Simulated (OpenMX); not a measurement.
# SiO2 (R32) in OpenMX: a series of runs

Runs on SiO2. Level: PBE. Tasks: single point.

All numbers are computed with OpenMX 3.8.5; they aren't measurements. Logs are shortened: lines on timing, memory, paths and dates and some standing lists are left out, and cuts for length are marked.

## 1. The structure

Symmetry: R32, No. 155, trigonal system. The conventional cell has a = 7.844 Å, b = 7.844 Å, c = 7.744 Å, α = 90.00°, β = 90.00°, γ = 120.00°. Si (site symmetry 2) is surrounded by 4 O at 1.59 to 1.60 Å. O (site symmetry 2) is surrounded by 2 Si at 1.59 Å. Around O (site symmetry 2) lie 2 Si at 1.60 Å.

The cell comes from a database or a generator and needn't be the stable form of this composition.

## 2. Single point, PBE

The input, SiO2.dat:

```
System.CurrrentDirectory             ./
System.Name                          SiO2
DATA.PATH                            ./DFT_DATA13
level.of.stdout                      1
level.of.fileout                     0
Species.Number                       2
<Definition.of.Atomic.Species
  Si  Si7.0-s2p2d1           Si_PBE13
  O   O6.0-s2p2d1            O_PBE13
Definition.of.Atomic.Species>

Atoms.Number                         9
Atoms.SpeciesAndCoordinates.Unit     FRAC
<Atoms.SpeciesAndCoordinates
    1  Si    0.2843290800    0.5000000000    0.7156709200   2.000  2.000
    2  Si    0.5000000000    0.7156709200    0.2843290800   2.000  2.000
    3  Si    0.7156709200    0.2843290800    0.5000000000   2.000  2.000
    4  O     0.3335183350    0.6664816650    0.0000000000   3.000  3.000
    5  O     0.6664816650    0.0000000000    0.3335183350   3.000  3.000
    6  O     0.0000000000    0.3335183350    0.6664816650   3.000  3.000
    7  O     0.6905117700    0.5000000000    0.3094882300   3.000  3.000
    8  O     0.5000000000    0.3094882300    0.6905117700   3.000  3.000
    9  O     0.3094882300    0.6905117700    0.5000000000   3.000  3.000
Atoms.SpeciesAndCoordinates>

Atoms.UnitVectors.Unit               Ang
<Atoms.UnitVectors
     3.9218415625    2.2642762819    2.5811795629
    -3.9218415625    2.2642762819    2.5811795629
     0.0000000000   -4.5285525637    2.5811795629
Atoms.UnitVectors>

scf.XcType                           GGA-PBE
scf.SpinPolarization                 off
scf.ElectronicTemperature            580.226
scf.energycutoff                     400.0
scf.maxIter                          100
scf.EigenvalueSolver                 band
scf.Kgrid                            5 5 5
scf.Mixing.Type                      rmm-diisk
scf.Init.Mixing.Weight               0.05
scf.Min.Mixing.Weight                0.001
scf.Max.Mixing.Weight                0.3
scf.Mixing.History                   25
scf.Mixing.StartPulay                8
scf.criterion                        1.0e-8
scf.stress.tensor                    on
MD.Type                              nomd
```

Potentials or basis: OpenMX 2013 PBE set, Si7.0-s2p2d1, O6.0-s2p2d1, grid cutoff 400 Ry.

Command:

```bash
> openmx SiO2.dat -nt 1 > SiO2.std
```

SiO2.out:

```text
Required cutoff energy (Ryd) for 3D-grids = 400.0000
      Used cutoff energy (Ryd) for 3D-grids = 381.5573, 381.5573, 381.5573
  Num. of grids of a-, b-, and c-axes = 60, 60, 60

  Num.Grid1.    60
  Num.Grid2.    60
  Num.Grid3.    60

  Cell_Volume =    928.080050966498 (Bohr^3)
  GridVol     =      0.004296666903 (Bohr^3)
  Cell vectors (bohr) of the grid cell (gtv)
    gtv_a =  0.123520098729,  0.071314362254,  0.081295368353
    gtv_b = -0.123520098729,  0.071314362254,  0.081295368353
    gtv_c =  0.000000000000, -0.142628724504,  0.081295368353
    |gtv_a| =  0.164170307819
    |gtv_b| =  0.164170307819
    |gtv_c| =  0.164170307819

***********************************************************

***********************************************************
                  SCF history at MD= 1
***********************************************************

   SCF=   1  NormRD=  1.000000000000  Uele= -29.651262473003
   SCF=   2  NormRD=  5.496996544311  Uele= -29.134948256472
   SCF=   3  NormRD=  5.478096529515  Uele= -29.120975837469
   SCF=   4  NormRD=  2.785941683665  Uele= -27.139123579587
   SCF=   5  NormRD=  1.325320858819  Uele= -26.009727147301
   SCF=   6  NormRD=  0.884352364632  Uele= -25.711152122898
   SCF=   7  NormRD=  0.635328755350  Uele= -25.651492570308
   SCF=   8  NormRD=  0.453930123372  Uele= -25.652620337661
   SCF=   9  NormRD=  0.030319517856  Uele= -25.720729312859
   SCF=  10  NormRD=  0.006284122493  Uele= -25.698996477890
   SCF=  11  NormRD=  0.000737310056  Uele= -25.696250733998
   SCF=  12  NormRD=  0.000529638654  Uele= -25.696511268302
   SCF=  13  NormRD=  0.000069511829  Uele= -25.696545125749
   SCF=  14  NormRD=  0.000010467136  Uele= -25.696524771118
   SCF=  15  NormRD=  0.000001423092  Uele= -25.696526434664
   SCF=  16  NormRD=  0.000000231324  Uele= -25.696525566130
   SCF=  17  NormRD=  0.000000020300  Uele= -25.696525550143
   SCF=  18  NormRD=  0.000000002102  Uele= -25.696525547869

***********************************************************
        Total energy (Hartree) at MD = 1
***********************************************************

  Uele.        -25.696525547869

  Ukin.         77.165846177821
  UH0.       -1251.715499342739
  UH1.           0.340407142219
  Una.         -94.207251905934
  Unl.          20.941436695332
  Uxc0.        -14.175149237671
  Uxc1.        -14.175149237671
  Ucore.      1165.382776173210
  Uhub.          0.000000000000
  Ucs.           0.000000000000
  Uzs.           0.000000000000
  Uzo.           0.000000000000
  Uef.           0.000000000000
  UvdW           0.000000000000
  Utot.       -110.442583535432

  Note:
[... 19 lines left out ...]
  (see also PRB 72, 045121(2005) for the energy contributions)

  Chemical potential (Hartree)      -0.156250000000

***********************************************************
           Eigenvalues (Hartree) of SCF KS-eq.
***********************************************************

   Chemical Potential (Hatree) =  -0.15625000000000
   Number of States            =  48.00000000000000
   Eigenvalues
              Up-spin           Down-spin

   kloop=0
   k1=  -0.40000 k2=  -0.40000 k3=  -0.40000

    1   -0.97581973431795  -0.97581973431795
    2   -0.97337795796903  -0.97337795796903
    3   -0.95640340987904  -0.95640340987904
    4   -0.92504735462622  -0.92504735462622
    5   -0.91934123557993  -0.91934123557993
    6   -0.91724958300121  -0.91724958300121
[... 22 lines left out ...]
   29    0.10575526623804   0.10575526623804
   30    0.12278390254903   0.12278390254903
   [... 87 higher levels ...]

   kloop=1
   k1=  -0.40000 k2=  -0.40000 k3=  -0.20000

    1   -0.98373745883618  -0.98373745883618
    2   -0.97263677452078  -0.97263677452078
    3   -0.94689421477490  -0.94689421477490
    4   -0.92535887382991  -0.92535887382991
    5   -0.91968112912116  -0.91968112912116
    6   -0.91697457650062  -0.91697457650062
[... 22 lines left out ...]
   29    0.10898864474820   0.10898864474820
   30    0.12450233612666   0.12450233612666
   [... 87 higher levels ...]

   [... 60 further k-points ...]

   kloop=62
   k1=   0.00000 k2=  -0.00000 k3=   0.00000

    1   -1.00446263959853  -1.00446263959853
    2   -0.94393563894966  -0.94393563894966
    3   -0.94393544495809  -0.94393544495809
    4   -0.92682601254478  -0.92682601254478
    5   -0.92002516235280  -0.92002516235280
    6   -0.92002511728809  -0.92002511728809
[... 22 lines left out ...]
   29    0.10074674326698   0.10074674326698
   30    0.11507536146302   0.11507536146302
   [... 87 higher levels ...]

***********************************************************
                   Mulliken populations
***********************************************************

  Total spin moment (muB)   0.000000000

                    Up spin      Down spin     Sum           Diff
      1   Si      1.465261852  1.465261852   2.930523704   0.000000000
      2   Si      1.465261838  1.465261838   2.930523676   0.000000000
      3   Si      1.465261890  1.465261890   2.930523781   0.000000000
      4    O      3.264297150  3.264297150   6.528594300   0.000000000
      5    O      3.264297093  3.264297093   6.528594186   0.000000000
      6    O      3.264297094  3.264297094   6.528594187   0.000000000
      7    O      3.270441011  3.270441011   6.540882022   0.000000000
      8    O      3.270441015  3.270441015   6.540882030   0.000000000
      9    O      3.270441057  3.270441057   6.540882113   0.000000000

 Sum of MulP: up   =    24.00000 down          =    24.00000
              total=    48.00000 ideal(neutral)=    48.00000

  Decomposed Mulliken populations

    1   Si          Up spin      Down spin     Sum           Diff
            multiple
  s           0    0.280048733  0.280048733   0.560097465   0.000000000
   sum over m      0.280048733  0.280048733   0.560097465   0.000000000
  s           1    0.047495879  0.047495879   0.094991759   0.000000000
   sum over m      0.047495879  0.047495879   0.094991759   0.000000000
   sum over m+mul  0.327544612  0.327544612   0.655089224   0.000000000
  px          0    0.182750454  0.182750454   0.365500909   0.000000000
  py          0    0.183729800  0.183729800   0.367459599   0.000000000
  pz          0    0.192176971  0.192176971   0.384353943   0.000000000
   sum over m      0.558657225  0.558657225   1.117314451   0.000000000
  px          1    0.040553566  0.040553566   0.081107133   0.000000000
  py          1    0.039881328  0.039881328   0.079762657   0.000000000
  pz          1    0.035121840  0.035121840   0.070243681   0.000000000
   sum over m      0.115556735  0.115556735   0.231113470   0.000000000
   sum over m+mul  0.674213961  0.674213961   1.348427921   0.000000000
  d3z^2-r^2   0    0.096281983  0.096281983   0.192563967   0.000000000
  dx^2-y^2    0    0.091330661  0.091330661   0.182661323   0.000000000
  dxy         0    0.085356808  0.085356808   0.170713616   0.000000000
  dxz         0    0.090267532  0.090267532   0.180535063   0.000000000
  dyz         0    0.100266294  0.100266294   0.200532589   0.000000000
   sum over m      0.463503279  0.463503279   0.927006558   0.000000000
   sum over m+mul  0.463503279  0.463503279   0.927006558   0.000000000

    2   Si          Up spin      Down spin     Sum           Diff
            multiple
  s           0    0.280048722  0.280048722   0.560097443   0.000000000
   sum over m      0.280048722  0.280048722   0.560097443   0.000000000
  s           1    0.047495894  0.047495894   0.094991788   0.000000000
   sum over m      0.047495894  0.047495894   0.094991788   0.000000000
   sum over m+mul  0.327544616  0.327544616   0.655089231   0.000000000
  px          0    0.182750420  0.182750420   0.365500839   0.000000000
  py          0    0.183729788  0.183729788   0.367459575   0.000000000
  pz          0    0.192176982  0.192176982   0.384353964   0.000000000
   sum over m      0.558657189  0.558657189   1.117314378   0.000000000
  px          1    0.040553568  0.040553568   0.081107136   0.000000000
  py          1    0.039881341  0.039881341   0.079762683   0.000000000
  pz          1    0.035121854  0.035121854   0.070243709   0.000000000
   sum over m      0.115556764  0.115556764   0.231113528   0.000000000
   sum over m+mul  0.674213953  0.674213953   1.348427906   0.000000000
  d3z^2-r^2   0    0.096281975  0.096281975   0.192563951   0.000000000
  dx^2-y^2    0    0.091330657  0.091330657   0.182661314   0.000000000
  dxy         0    0.085356805  0.085356805   0.170713611   0.000000000
  dxz         0    0.090267538  0.090267538   0.180535075   0.000000000
  dyz         0    0.100266294  0.100266294   0.200532589   0.000000000
   sum over m      0.463503270  0.463503270   0.927006539   0.000000000
   sum over m+mul  0.463503270  0.463503270   0.927006539   0.000000000
[... 128 lines left out ...]
  px          0    0.767744413  0.767744413   1.535488827   0.000000000
  py          0    0.811796306  0.811796306   1.623592612   0.000000000
  pz          0    0.848348466  0.848348466   1.696696932   0.000000000
   sum over m      2.427889185  2.427889185   4.855778371   0.000000000
  px          1   -0.007713702 -0.007713702  -0.015427403   0.000000000
  py          1   -0.001657823 -0.001657823  -0.003315645   0.000000000
  pz          1    0.003471560  0.003471560   0.006943119   0.000000000
   sum over m     -0.005899965 -0.005899965  -0.011799929   0.000000000
   sum over m+mul  2.421989221  2.421989221   4.843978441   0.000000000
  d3z^2-r^2   0    0.001002349  0.001002349   0.002004699   0.000000000
  dx^2-y^2    0    0.002538591  0.002538591   0.005077183   0.000000000
  dxy         0    0.002082725  0.002082725   0.004165450   0.000000000
  dxz         0    0.000110011  0.000110011   0.000220021   0.000000000
  dyz         0    0.000830878  0.000830878   0.001661755   0.000000000
   sum over m      0.006564554  0.006564554   0.013129108   0.000000000
   sum over m+mul  0.006564554  0.006564554   0.013129108   0.000000000

    9    O          Up spin      Down spin     Sum           Diff
            multiple
  s           0    0.843346407  0.843346407   1.686692814   0.000000000
   sum over m      0.843346407  0.843346407   1.686692814   0.000000000
  s           1   -0.001459046 -0.001459046  -0.002918092   0.000000000
   sum over m     -0.001459046 -0.001459046  -0.002918092   0.000000000
   sum over m+mul  0.841887361  0.841887361   1.683774722   0.000000000
  px          0    0.833822240  0.833822240   1.667644480   0.000000000
  py          0    0.745718465  0.745718465   1.491436930   0.000000000
  pz          0    0.848348450  0.848348450   1.696696900   0.000000000
   sum over m      2.427889155  2.427889155   4.855778311   0.000000000
  px          1    0.001370113  0.001370113   0.002740225   0.000000000
  py          1   -0.010741678 -0.010741678  -0.021483356   0.000000000
  pz          1    0.003471551  0.003471551   0.006943101   0.000000000
   sum over m     -0.005900015 -0.005900015  -0.011800029   0.000000000
   sum over m+mul  2.421989141  2.421989141   4.843978281   0.000000000
  d3z^2-r^2   0    0.001002349  0.001002349   0.002004698   0.000000000
  dx^2-y^2    0    0.001854791  0.001854791   0.003709581   0.000000000
  dxy         0    0.002766526  0.002766526   0.005533052   0.000000000
  dxz         0    0.001191311  0.001191311   0.002382622   0.000000000
  dyz         0   -0.000250422 -0.000250422  -0.000500844   0.000000000
   sum over m      0.006564555  0.006564555   0.013129109   0.000000000
   sum over m+mul  0.006564555  0.006564555   0.013129109   0.000000000

***********************************************************
       xyz-coordinates (Ang) and forces (Hartree/Bohr)
***********************************************************

<coordinates.forces
  9
    1    Si    -0.84583  -1.46502   3.87177   0.004189790222  0.006797096642  0.000006952570
    2    Si    -0.84583   1.46502   3.87177   0.004189774220 -0.006797106249 -0.000006975436
    3    Si     1.69165   0.00000   3.87177  -0.006645081104 -0.000000018676  0.000000022868
    4     O    -1.30583   2.26428   2.58118  -0.026229059994 -0.000000002528  0.000000001317
    5     O     2.61384  -0.00126   2.58118   0.011922460692  0.022591700510 -0.000799158161
    6     O    -1.30801  -2.26302   2.58118   0.011922438229 -0.022591666630  0.000799156842
    7     O     0.74716   1.29411   3.87177   0.016391939197  0.027893950032 -0.000000190922
    8     O     0.74716  -1.29411   3.87177   0.016391934310 -0.027893949252  0.000000188183
    9     O    -1.49431   0.00000   3.87177  -0.032134188293 -0.000000003844  0.000000002740
coordinates.forces>

***********************************************************
       Fractional coordinates of the final structure
***********************************************************

     1     Si     0.28432908000000   0.50000000000000   0.71567092000000
     2     Si     0.50000000000000   0.71567092000000   0.28432908000000
     3     Si     0.71567092000000   0.28432908000000   0.50000000000000
     4      O     0.33351833500000   0.66648166500000  -0.00000000000000
     5      O     0.66648166500000  -0.00000000000000   0.33351833500000
     6      O    -0.00000000000000   0.33351833500000   0.66648166500000
     7      O     0.69051177000000   0.50000000000000   0.30948823000000
     8      O     0.50000000000000   0.30948823000000   0.69051177000000
     9      O     0.30948823000000   0.69051177000000   0.50000000000000
```

Wall time 2.5 min (1 thread of Arm Neoverse V2, shared host); peak memory 1.2 GiB.

What came out:

| Quantity | Value |
| --- | --- |
| Free energy | -3005.2958 eV |
| Pressure | 15.0 GPa |
| Largest force | 1.664 eV/Å |
| Band gap on the k mesh | 6.62 eV, indirect (least direct gap 6.66 eV) |
| Mulliken charges | Si +1.07; O -0.53, -0.54 e |

Forces in eV/Å, atoms in the order of the input:
```
Si   0.215  0.350  0.000
Si   0.215 -0.350  0.000
Si  -0.342  0.000  0.000
O   -1.349  0.000  0.000
O    0.613  1.162 -0.041
O    0.613 -1.162  0.041
O    0.843  1.434  0.000
O    0.843 -1.434  0.000
O   -1.652  0.000  0.000
```

Caveat: Mulliken charges move with the basis; an odd mesh through Γ misses points on the zone boundary, where band edges often lie; the basis of atomic orbitals isn't converged, which shifts pressures, moduli and gaps; forces of over 1 eV/Å show positions far from the minimum, so gaps and moduli don't describe the material at rest.

(Part 1 of 2 ends here.)
